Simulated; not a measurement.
# Settings compared: CeCr2Si2C

The command:

```bash
dft run input.yaml --threads 1 --pin off --max-ram 2560MiB --backend cpu --events-out ev --progress --plain --runs-dir out
```

Input:

```yaml
crystal:
  lattice:
    - [4.016124, 0.0, 0.0]
    - [0.0, 4.016124, 0.0]
    - [0.0, 0.0, 5.289798]
  atoms:
    - { symbol: Ce, position: [0.0, 0.0, 0.0] }
    - { symbol: Si, position: [0.5, 0.5, 0.224] }
    - { symbol: Si, position: [0.5, 0.5, 0.776] }
    - { symbol: Cr, position: [0.0, 0.5, 0.5] }
    - { symbol: Cr, position: [0.5, 0.0, 0.5] }
    - { symbol: C, position: [0.0, 0.0, 0.5] }
  symmetry: { tolerance: 0.0003 }
kpoints:
  mp_grid: { grid: [5, 5, 4], shift: [0, 0, 0] }
magnetization:
  spin_polarized: false
scf:
  occupations: { method: cold, width: 0.082 }
hamiltonian:
  pseudopotentials: { kind: paw }
  xc: pbe
basis:
  ecutwfc: 420
output:
  forces: true
  stress: true
  eigenvalues: true
```

Origin of the cell: a database entry, scaled a little.

Output of this run (shortened):

```
band count auto-derived: 36 (N_el = 52.0; filled up to band 26; 32 by the electrons, moments and atoms)
Pseudopotentials: kind: paw
Pseudopotential: Ce, paw, valence charge 12, recommended cutoff 420 eV (normal), Ce.paw
Pseudopotential: Si, paw, valence charge 4, recommended cutoff 420 eV (normal), Si.paw
Pseudopotential: Cr, paw, valence charge 14, recommended cutoff 420 eV (normal), Cr.paw
Pseudopotential: C, paw, valence charge 4, recommended cutoff 420 eV (normal), C.paw
Functional definition: PBE
  exchange = pbe_x(kappa = kappa, mu = beta*pi^2/3)
  correlation = pbe_c(beta = beta)
Crystal: 6 atoms, lattice volume = 85.320 Å³
Basis set: ecut = 420 eV, 1633 PW (Γ), exchange–correlation on 54×54×72 points (8 copies of the dense FFT grid, shifted against one another)
Bands: 36, of which v1, the nominal top of the filled ones, is band 26 counted from 1 (25 counted from 0)
[… 11 lines left out …]
Initial density: superposition of atomic densities (chi_scale 0.1, normalization cell, long waves kept (reshape's long-wave potential 0.01 eV rms))
Functional: x = pbe(κ = 0.804, μ = 0.219515), c = pbe(β = 0.066725)
SCF iter   1: F=—  HF=-14866.919421 eV  Δρ=2.62e-1  dr2=6.02e1
SCF iter   2: F=—  HF=-14857.176859 eV  S|Δr|=    0.00e0  Δρ=7.43e-2  dr2=4.50e0  defer=33
SCF iter   3: F=—  HF=-14856.629903 eV  S|Δr|=    0.00e0  Δρ=4.86e-2  dr2=2.73e0  defer=34
SCF iter   4: F=—  HF=-14856.577695 eV  S|Δr|=    0.00e0  Δρ=1.57e-2  dr2=2.22e-1  defer=34
SCF iter   5: F=—  HF=-14856.578011 eV  S|Δr|=    0.00e0  Δρ=3.78e-3  dr2=1.20e-2  defer=34
SCF iter   6: F=—  HF=-14856.576777 eV  S|Δr|=    0.00e0  Δρ=7.02e-4  dr2=3.41e-4  defer=34
SCF iter   7: F=—  HF=-14856.576706 eV  S|Δr|=    0.00e0  Δρ=2.34e-4  dr2=3.95e-5  defer=34
SCF iter   8: F=—  HF=-14856.576722 eV  S|Δr|=    0.00e0  Δρ=1.06e-4  dr2=8.91e-6  defer=34
SCF iter   9: F=—  HF=-14856.576721 eV  S|Δr|=    0.00e0  Δρ=3.22e-5  dr2=8.04e-7  defer=34
SCF iter  10: F=-14856.576721 eV  HF=-14856.576721 eV  S|Δr|=    0.00e0  Δρ=7.77e-6  dr2=6.56e-8
SCF 1 converged in 10 iterations: F = -14856.576721 eV  dr2 = 6.56e-8
SCF converged after 10 iterations
Stability not checked: this state was not tested for a lower state beside it, because cold or Methfessel-Paxton smearing, or corrected tetrahedra, fill the levels in a way that the test cannot read (fill_not_monotonic; […]
Free energy (F): -14856.576721 eV
Harris-Foulkes:  -14856.576721 eV  (|F-HF|=6.00e-8)
Internal energy: -14856.575807 eV  (E = F + TS)
E sigma→0 (E₀):  -14856.576416 eV
Entropy (-TS):   -0.000914 eV (-0.152 meV/atom)
Fermi energy:    14.567290 eV
--- Per-component energies (eV) ---
  E_band       = -328.932857
  E_kinetic    = 1234.550016
  E_local      = -4289.518484  (includes V_loc(G=0)·N_el)
  E_nonlocal   = 185.411069
  E_hartree    = 1878.216124
  E_xc         = -667.122065
  E_vxc        = -765.293436  (∫ρ·V_xc dr)
  E_paw        = -8989.240688  (= ΣΔE_a)
  E_vpaw       = -450.527702  (= ΣTr[D̂ρ^β])
  E_aug_tail   = 0.000735  (compensation charges beyond the density's cutoff)
  E_ewald      = -4208.872514
  E_smearing   = -0.000914  (= −TS)
  Σ components = -14856.576721   (vs F -14856.576721, Δ=0.00e0)
--- Forces (eV/Å), atoms counted from 1 ---
  atom   1  Ce    -0.000000    -0.000000     0.000000
  atom   2  Si    -0.000000     0.000000     0.541968
  atom   3  Si     0.000000     0.000000    -0.541968
  atom   4  Cr     0.000000     0.000000     0.000000
  atom   5  Cr     0.000000    -0.000000    -0.000000
  atom   6  C      0.000000     0.000000     0.000000
  max |Σ_I F_I| component: 0.0 eV/Å
--- Stress (GPa, compression-positive) ---
       -4.742994      -0.000000       0.000000
       -0.000000      -4.742994      -0.000000
        0.000000      -0.000000      -2.569181
  P = ⅓ Tr σ = -4.0184 GPa (-40.184 kbar)
```

The same input was run again with these changes:

1. `kpoints.mp_grid.shift` [0, 0, 0] → [0.5, 0.5, 0.5]; `hamiltonian.xc` pbe → revpbe; `scf.occupations.width` 0.082 → 0.1
2. `hamiltonian.hubbard` default → { sites: [{ species: Cr, l: d, u_eff: 5.0 }], double_counting: amf }; `scf.eigensolver.kind` default → davidson; `basis.precision` default → f64
3. `scf.max_iter` default → [1, 2]

```
 run            end  SCF iterations  P (GPa)  max force component (eV/Å)  moment (μB)  ΔE(σ→0) (meV/atom)
base      converged              10    -4.02                       0.542            –                   0
   1      converged              11    -1.66                       0.395            –                   –
   2      converged              25    -0.01                       0.244            –                   –
   3  input refused               0        –                           –            –                   –
```

Energies are compared only where functional, datasets, charge and starting cell are the same.

Caveats of the base run: f shells without a U or exact exchange are poorly placed; no spin polarisation, so a magnetic state may lie lower; no spin-orbit coupling, though heavy elements are present; the k mesh is coarse if the cell is a metal.

Run 1: forces of this functional can be a tenth off on datasets made under PBE.

Time of the base run: 5.7 s on 1 thread of Intel(R) Xeon(R) Platinum 8488C (Sapphire Rapids), with other jobs on the host, peak memory 0.4 GiB, from the program's own first density.
